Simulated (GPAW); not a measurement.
The system is BiBrO.

```
Bi Br O
1.0
     3.91600    0.00000    0.00000
     0.00000    3.91600    0.00000
     0.00000    0.00000    8.07700
Bi Br O
2 2 2
Direct
  0.50000 0.00000 0.84600
  0.00000 0.50000 0.15400
  0.50000 0.00000 0.34700
  0.00000 0.50000 0.65300
  0.50000 0.50000 0.00000
  0.00000 0.00000 0.00000
```

Base run:

- Program: GPAW 26.7.0
- Functional: PBEsol
- Potentials or basis: PAW data sets generated in the run's folder for this functional
- Cutoff: 800 eV
- Basis: pw
- k mesh: 7 × 7 × 4
- Occupations: fermi-dirac, width 0.05 eV
- Spin: no spin polarisation

Its results: band gap on the k mesh 2.05 eV, indirect (least direct gap 2.25 eV); pressure -0.2 GPa; largest force 0.144 eV/Å.

**Question.** The run is repeated on the same cell with these changes: functional from PBEsol to LDA; k mesh from 7 × 7 × 4 to 4 × 4 × 2. What comes out?

**Answer.** Band gap on the k mesh 2.14 eV, indirect (least direct gap 2.19 eV); pressure -2.9 GPa; largest force 0.196 eV/Å.

Several settings changed at once, so the effect can't be laid on one alone.

Caveats: spin-orbit coupling is left out, which as a rule narrows the gap of such compounds by several tenths of an eV; an odd mesh through Γ misses points on the zone boundary, where band edges often lie (some runs); the mesh misses the band edges, which the band path finds closer together (some runs).

Not every run made on this cell is shown here.

Wall-clock times with 6 atoms in the input: LDA band structure, 6.2 min on one thread of Intel Xeon at 2.8 GHz (Skylake/Cascade Lake); PBEsol single point, 6.7 min on one thread of Intel Xeon at 2.5 GHz (Skylake/Cascade Lake). This isn't a like-for-like benchmark. The hosts were shared with other jobs.
